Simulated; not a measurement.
## SnAs under changes of volume

One of the cells (22.918 Å³/atom); the others are scaled copies at fixed shape and fractional positions:

```
Sn As
1.0
     0.00000    2.84050    2.84050
     2.84050    0.00000    2.84050
     2.84050    2.84050    0.00000
Sn As
1 1
Direct
  0.00000 0.00000 0.00000
  0.50000 0.50000 0.50000
```

```yaml
Program: an electronic-structure code
Functional: RPBE
Dispersion: D4
Potentials_or_basis: built-in PAW
Cutoff: "420 eV (not typed: the program's choice for these potentials)"
k_mesh: 8 × 8 × 8
Occupations: fermi-dirac, width 0.05 eV
Spin: no spin polarisation
```

| volume (Å³/atom) | energy over the lowest point (meV/atom) | pressure (GPa) |
| --- | --- | --- |
| 21.543 | 25.45 | 5.8 |
| 22.002 | 11.74 | 3.8 |
| 22.460 | 3.50 | 2.1 |
| 22.918 | 0.00 | 0.5 |
| 23.377 | 0.64 | -0.9 |
| 23.835 | ? | ? |
| 24.294 | 13.04 | -3.4 |

What does the run at 23.835 Å³/atom give?

Energy over the lowest point 5.09 meV/atom; pressure -2.2 GPa.

Worked out: A Birch-Murnaghan fit of order 3 (a polynomial in V^(-2/3)) to the other rows has its minimum at 23.06 Å³/atom with B0 = V·E''(V) = 72 GPa and B' = 4.8. It gives 5.16 meV/atom at 23.835 Å³/atom, against the run's 5.09, and -dE/dV = -2.2 GPa, against -2.2.

Energies are extrapolated to zero smearing.

Caveats: pairwise dispersion overbinds metals, which lowers pressure and volume; the PAW data sets come from PBE, with cores solved anew for the run's functional, which leaves a small shift of forces and pressure.

Time and hardware: 7 timed runs behind this (RPBE+D4 single point; inputs of 2 atoms) took 1.1 to 1.6 s of wall time each (median 1.1 s), on 2 threads of Arm Neoverse V1. Launch command: `dft run input.yaml --threads 2 --pin off --max-ram 5120MiB --backend cpu --events-out ev --progress --plain --runs-dir out`. The hosts were shared, and the program was a development build.
